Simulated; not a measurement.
Input file:

```yaml
crystal:
  lattice:
    - [5.6627598987, 0.0, 0.0]
    - [-2.8313799494, 4.9040939278, 0.0]
    - [0.0, 0.0, 4.4427001198]
  atoms:
    - { symbol: Rh, position: [0.5, 0.0, 0.0] }
    - { symbol: Rh, position: [0.5, 0.5, 0.0] }
    - { symbol: Rh, position: [0.0, 0.5, 0.0] }
    - { symbol: Pb, position: [0.3333333333, 0.6666666667, 0.5] }
    - { symbol: Pb, position: [0.6666666667, 0.3333333333, 0.5] }
    - { symbol: Pb, position: [0.0, 0.0, 0.0] }
basis:
  ecutwfc: 420
kpoints:
  mp_grid: { grid: [6, 6, 8] }
  band_path:
    path:
      - [[0.0, 0.0, 0.0], [0.5, 0.0, 0.0], [0.33333333, 0.33333333, 0.0], [0.0, 0.0, 0.0], [0.0, 0.0, 0.5], [0.5, 0.0, 0.5], [0.33333333, 0.33333333, 0.5], [0.0, 0.0, 0.5]]
      - [[0.5, 0.0, 0.5], [0.5, 0.0, 0.0]]
      - [[0.33333333, 0.33333333, 0.5], [0.33333333, 0.33333333, 0.0]]
    npoints: 14
hamiltonian:
  xc: pbesol
scf:
  occupations: { method: gaussian, width: 0.1 }
  n_extra_bands: 15
output:
  forces: true
  stress: true
  eigenvalues: true
  populations: true
  dos: { projected: true, de: 0.02, nscf_kmesh: { grid: [9, 9, 12] } }
  bader: true
```

Run as
```bash
dft run input.yaml --threads 2 --pin off --max-ram 5120MiB --backend cpu --events-out ev --progress --plain --runs-dir out
```

Computed with DFT PBEsol, scalar-relativistic, plane waves, PAW.

Part of what the program printed, abridged:

```
scf.n_extra_bands = 15 over 47 filled bands (N_el = 93.0): the run solves 62 bands
Pseudopotentials: kind: paw
Pseudopotential: Rh, paw, valence charge 17, recommended cutoff 420 eV (normal)
Pseudopotential: Pb, paw, valence charge 14, recommended cutoff 420 eV (normal)
Functional definition: PBEsol
Crystal: 6 atoms, lattice volume = 123.377 Å³
Basis set: ecut = 420 eV, 2391 PW (Γ), exchange–correlation on 80×80×60 points (8 copies of the dense FFT grid, shifted against one another)
Bands: 62, of which v1, the nominal top of the filled ones, is band 47 counted from 1 (46 counted from 0)
Symmetry: 24 space group operations
Space group: P6/mmm (ITA 191), of the structure as read, at distance tolerance 5.0e-5 Å
k-points: 35 of 288
Initial density: superposition of atomic densities (neutral atoms: chi_scale 0, normalization atom), corrected by the library's trained network
Initial wavefunctions: pseudopotential atomic-orbital guess
Functional: x = pbesol(κ = 0.804, μ = 0.12345679), c = pbesol(β = 0.046)
SCF iter   1: F=—  HF=-54281.531545 eV  |F-HF|=—  |Δ(HF+E_count)|=         —  Δρ=8.16e-3  dr2=8.66e-2  ethr=1.77e-3  ⟨swp⟩=7.6  Hψ=9759  notcnv=0  defer=117
SCF iter   2: F=—  HF=-54281.532504 eV  |F-HF|=—  |Δ(HF+E_count)|=   9.59e-4  Δρ=7.88e-3  dr2=8.12e-2  ethr=9.31e-5  ⟨swp⟩=2.0  Hψ=4246  notcnv=0  defer=282
SCF iter   3: F=—  HF=-54281.515926 eV  |F-HF|=—  |Δ(HF+E_count)|=   1.66e-2  Δρ=5.08e-4  dr2=2.34e-4  ethr=8.73e-5  ⟨swp⟩=2.0  Hψ=2580  notcnv=0  defer=282
SCF iter   4: F=—  HF=-54281.515985 eV  |F-HF|=—  |Δ(HF+E_count)|=   5.89e-5  Δρ=9.90e-5  dr2=6.52e-6  ethr=2.51e-7  ⟨swp⟩=2.5  Hψ=3572  notcnv=0  defer=282
SCF iter   5: F=—  HF=-54281.515960 eV  |F-HF|=—  |Δ(HF+E_count)|=   2.45e-5  Δρ=3.14e-5  dr2=7.40e-7  ethr=7.01e-9  ⟨swp⟩=2.0  Hψ=3224  notcnv=0  defer=282
SCF iter   6: F=-54281.515961 eV  HF=-54281.515961 eV  |F-HF|=1.59e-8  |Δ(HF+E_count)|=   7.11e-7  Δρ=8.51e-6  dr2=9.33e-8  ethr=1.08e-10  ⟨swp⟩=14.3  Hψ=13325  notcnv=0
SCF 1 converged in 6 iterations: F = -54281.515961 eV  dr2 = 9.33e-8
SCF converged after 6 iterations
Free energy (F): -54281.515961 eV
Harris-Foulkes:  -54281.515961 eV  (|F-HF|=1.59e-8)
Internal energy: -54281.504656 eV  (E = F + TS)
E sigma→0 (E₀):  -54281.510308 eV
Entropy (-TS):   -0.011305 eV (-1.884 meV/atom)
Fermi energy:    15.360294 eV
--- Per-component energies (eV) ---
  E_band       = -506.140055
  E_kinetic    = 2607.767281
  E_local      = -9869.650809  (includes V_loc(G=0)·N_el)
  E_nonlocal   = 2137.213416
  E_hartree    = 3851.881484
  E_xc         = -1317.360546
  E_vxc        = -1231.307670  (∫ρ·V_xc dr)
  E_paw        = -41358.912097  (= ΣΔE_a)
  E_vpaw       = -1853.917058  (= ΣTr[D̂ρ^β])
  E_aug_tail   = 0.002578  (compensation charges beyond the density's cutoff)
  E_ewald      = -10333.460913
  E_core_change = 1.014949  (= ΣΔE_core)
  E_smearing   = -0.011305  (= −TS)
--- Forces (eV/Å), atoms counted from 1 ---
  atom   1  Rh     0.00000000     0.00000000     0.00000000
  atom   2  Rh     0.00000000     0.00000000     0.00000000
  atom   3  Rh     0.00000000     0.00000000     0.00000000
  atom   4  Pb     0.00000000     0.00000000     0.00000000
  atom   5  Pb     0.00000000     0.00000000     0.00000000
  atom   6  Pb     0.00000000     0.00000000     0.00000000
--- Stress (GPa, compression-positive) ---
       -0.000685       0.000000       0.000000
        0.000000      -0.000685       0.000000
        0.000000       0.000000      -0.003377
  P = ⅓ Tr σ = -0.0016 GPa (-0.016 kbar)
--- Band table (eV; the first three rows and the last of 35) ---
  k-point 0: bands = ["-62.5457", "-62.5156", "-62.5156", "-30.7215", "-30.5487", "-30.5407", "-30.5407", "-30.5133", "-30.5133", "-30.3753", "-30.3753", "-30.3586", "-1.6874", "-1.5843", "-1.5843", "-1.5821", "-1.5789", "-1.5789", "-1.5070", "-1.5070", "-1.4745", "-1.4745", "-1.4183", "-1.4183", "-1.4172", "-1.4172", "-1.3569", "3.8025", "6.5707", "8.3100", "10.5879", "11.0611", "11.0611", "11.1433", "12.2125", "12.2125", "12.9427", "12.9427", "13.4029", "13.4029", "13.5644", "14.3998", "14.4823", "14.4823", "14.5186", "14.5186", "15.3487", "16.0363", "17.4373", "17.4373", "18.4108", "19.1459", "19.8561", "19.8561", "20.6666", "22.1247", "22.7362", "22.7362", "23.5902", "24.7513", "24.7513" ...
  k-point 1: bands = ["-62.5456", "-62.5156", "-62.5156", "-30.7212", "-30.5493", "-30.5408", "-30.5408", "-30.5133", "-30.5133", "-30.3753", "-30.3753", "-30.3586", "-1.6820", "-1.5821", "-1.5821", "-1.5792", "-1.5792", "-1.5736", "-1.5309", "-1.5309", "-1.4605", "-1.4605", "-1.4286", "-1.4286", "-1.4021", "-1.4021", "-1.3618", "3.9278", "6.5550", "8.0795", "10.9428", "11.0269", "11.2128", "11.2128", "12.2341", "12.2341", "12.6890", "12.6890", "13.1559", "13.6761", "13.6761", "14.3862", "14.4859", "14.4859", "14.4963", "14.4963", "15.4306", "16.0366", "17.1274", "17.1274", "17.7405", "19.7809", "19.7809", "19.8030", "19.8864", "22.0764", "22.0764", "23.1705", "24.4136", "25.0697", "25.0697" ...
  k-point 2: bands = ["-62.5456", "-62.5156", "-62.5156", "-30.7205", "-30.5505", "-30.5409", "-30.5409", "-30.5132", "-30.5132", "-30.3754", "-30.3754", "-30.3586", "-1.6695", "-1.5821", "-1.5821", "-1.5811", "-1.5811", "-1.5635", "-1.5635", "-1.5525", "-1.4474", "-1.4474", "-1.4264", "-1.4264", "-1.3902", "-1.3902", "-1.3737", "4.2887", "6.4635", "7.6887", "10.3732", "11.5889", "11.5889", "12.0292", "12.3519", "12.3519", "12.3655", "12.3655", "12.6326", "14.0669", "14.0669", "14.3537", "14.4520", "14.4520", "14.4936", "14.4936", "15.3637", "16.0371", "16.2692", "16.2692", "16.7900", "18.2605", "19.5493", "19.5493", "21.3726", "21.3726", "21.6644", "25.2945", "25.2947", "25.2947", "25.7889" ...
  k-point 34: bands = ["-62.5306", "-62.5306", "-62.5156", "-30.5910", "-30.5910", "-30.5327", "-30.5327", "-30.5131", "-30.4766", "-30.4418", "-30.4081", "-30.4081", "-1.6911", "-1.6359", "-1.5900", "-1.5879", "-1.5879", "-1.5533", "-1.5533", "-1.5064", "-1.5064", "-1.4274", "-1.4274", "-1.3900", "-1.3557", "-1.3557", "-1.2835", "6.2055", "6.2055", "6.7077", "10.5619", "10.5619", "10.5829", "11.8186", "11.8186", "12.3455", "12.5019", "12.5019", "13.0450", "13.0450", "13.5841", "13.9034", "14.1044", "14.1044", "14.2365", "14.2365", "14.7330", "14.8458", "16.6598", "18.3958", "18.3958", "19.5857", "19.7210", "19.7210", "22.2493", "24.3714", "24.3714", "25.2799", "25.3242", "25.5987", "25.5987 ...
--- Löwdin populations: 6 sites ---
  site symbol q [e]
     0     Rh     16.9299
     1     Rh     16.9299
     2     Rh     16.9299
     3     Pb     13.9645
     4     Pb     13.9645
     5     Pb     13.8989
  spilling = 0.004114 (of n_electrons = 93.000000)
--- Bader charges: 6 sites ---
  site symbol charge [e]  shift [e]
     0     Rh     -0.4256     0.0000
     1     Rh     -0.4256     0.0000
     2     Rh     -0.4256     0.0000
     3     Pb      0.3960     0.0000
     4     Pb      0.3960     0.0000
     5     Pb      0.4848     0.0000
  estimated error of the sums over rays = 4.3e-4 e
```

Self-consistency was reached.

The run took 42 s on 2 threads of AMD EPYC 7R43 64-Core Processor (Zen 3) (shared host), peak memory 0.84 GiB.

Spin-orbit coupling is left out, which matters for the bands of heavy elements.